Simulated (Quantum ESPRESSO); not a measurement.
The system is LaCu2.

```
La Cu
1.0
     4.34500    0.00000    0.00000
    -2.17250    3.76288    0.00000
     0.00000    0.00000    3.81900
La Cu
1 2
Direct
  0.00000 0.00000 0.00000
  0.66667 0.33333 0.50000
  0.33333 0.66667 0.50000
```

```yaml
Program: Quantum ESPRESSO 7.5
Task: single point
Functional: PBE
Potentials_or_basis: SSSP 1.3 efficiency PBE
Cutoff: 748 eV
Density_cutoff: 5987 eV
k_mesh: 7 × 7 × 7
Occupations: fermi-dirac, width 0.05 eV
Spin: no spin polarisation
```

On this cell: pressure 0.5 GPa; largest force under 0.003 eV/Å; band gap on the k mesh none (metal or under the smearing width).

The same run follows on a disturbed copy (atoms moved at random, drawn with an rms of 0.05 Å):

```xyz
3
Lattice="4.3450 0.0000 0.0000 -2.1725 3.7629 0.0000 0.0000 0.0000 3.8190" Properties=species:S:1:pos:R:3 pbc="T T T"
La    0.0098   -0.0322   -0.0028
Cu    2.2088    1.2777    1.8749
Cu    0.0175    2.5112    1.9165
```

**Question.** What does the disturbed cell give?

**Answer.** The energy (extrapolated to zero smearing) moves by +2.4 meV/atom; pressure 0.5 GPa; largest force 0.206 eV/Å; band gap on the k mesh none (metal or under the smearing width).

Forces in eV/Å, atoms in the order of the input:
```
La   0.055  0.155 -0.043
Cu  -0.100 -0.158  0.088
Cu   0.045  0.002 -0.045
```

Stress tensor (GPa, compression positive):
```
 0.34  0.15  0.00
 0.15  0.05 -0.01
 0.00 -0.01  1.20
```

Of two timed runs behind this (PBE single point; inputs of 3 atoms), the shorter took 2.1 min of wall time and the longer 7.1 min, on one thread of Arm Neoverse V1. Launch command of the longer: `OMP_NUM_THREADS=1 pw.x -in pw.in > pw.out`. The hosts were shared, so the times are rough.
